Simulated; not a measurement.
Method: DFT PBE, scalar-relativistic, plane waves, PAW. All cells share a 420 eV cutoff and Γ-centred k meshes spaced about 0.3 Å⁻¹ or finer (0.25 for metals, 2π included). No spin polarisation. Cell and atoms relax within the symmetry of the start, first on a coarse mesh.

One candidate of a structure search for BaGa2H2 was a random cell (I4mm), with a guessed size:

```cif
data_structure
_symmetry_space_group_name_H-M 'I4mm'
_symmetry_Int_Tables_number 107
_cell_length_a 4.5529
_cell_length_b 4.5529
_cell_length_c 8.5292
_cell_angle_alpha 90.000
_cell_angle_beta 90.000
_cell_angle_gamma 90.000
_cell_volume 176.80
loop_
_atom_site_label
_atom_site_type_symbol
_atom_site_symmetry_multiplicity
_atom_site_Wyckoff_symbol
_atom_site_fract_x
_atom_site_fract_y
_atom_site_fract_z
_atom_site_occupancy
Ba1 Ba 2 a 0.00000 0.00000 0.41442 1
Ga1 Ga 4 b 0.00000 0.50000 0.30119 1
H1 H 4 b 0.00000 0.50000 0.49658 1
```

Q: Where does the relaxation end?

A: It goes from I4mm at 17.7 Å³/atom to I4mm at 21.1 Å³/atom. Conventional cell: a = 4.268 Å, c = 11.563 Å. Ba is surrounded by 4 H at 2.54 Å and 4 Ga at 3.43 Å; Ga has 1 H at 1.71 Å, 4 Ga at 3.02 Å and 2 Ba at 3.43 Å; H has 1 Ga at 1.71 Å and 2 Ba at 2.54 Å.

```cif
data_structure
_symmetry_space_group_name_H-M 'I4mm'
_symmetry_Int_Tables_number 107
_cell_length_a 4.2684
_cell_length_b 4.2684
_cell_length_c 11.5635
_cell_angle_alpha 90.000
_cell_angle_beta 90.000
_cell_angle_gamma 90.000
_cell_volume 210.68
loop_
_atom_site_label
_atom_site_type_symbol
_atom_site_symmetry_multiplicity
_atom_site_Wyckoff_symbol
_atom_site_fract_x
_atom_site_fract_y
_atom_site_fract_z
_atom_site_occupancy
Ba1 Ba 2 a 0.50000 0.50000 0.05715 1
Ga1 Ga 4 b 0.00000 0.50000 0.28910 1
H1 H 4 b 0.00000 0.50000 0.43731 1
```

Q: Compare it with the best structure found for BaGa2H2 at this level.

A: It lies 277 meV/atom above the lowest cell, into which a cell as deposited in COD also relaxes. Space group P-3m1 (No. 164), trigonal, a = 4.553 Å, c = 4.943 Å. Ba is surrounded by 6 H at 2.70 Å and 12 Ga at 3.51–3.71 Å; around Ga lie 1 H at 1.70 Å, 3 Ga at 2.64 Å, 4 H at 3.24–3.30 Å and 6 Ba at 3.51–3.71 Å; H is surrounded by 1 Ga at 1.70 Å and 3 Ba at 2.70 Å. Counting H atoms around Ba and Ga (those within 1.25 times the shortest such distance or 1.15 times the sum of covalent radii), the guess's end has Ba 4, Ga 1 and the lowest cell has Ba 6, Ga 1. The lowest cell has 17.7 Å³/atom and no gap on its mesh; the guess's end has none either.

With hydrogen, zero-point motion can shift such differences by 10 meV/atom or more. The guess's end is held by its symmetry and can be a saddle point. Forms with larger cells weren't tried and may lie lower. Some candidate types were left out of the draw beforehand, so a known form may be missing.

Run times: 5 of the runs behind this (PBE cell relaxation; inputs of 5 atoms) needed 62 s to 2.5 min of wall time each (median 63 s), on one thread of Arm Neoverse V2. Launch command: `dft run input.yaml --threads 1 --pin off --max-ram 2560MiB --backend cpu --events-out ev --progress --plain --runs-dir out`. The hosts were shared, and the program was a development build.
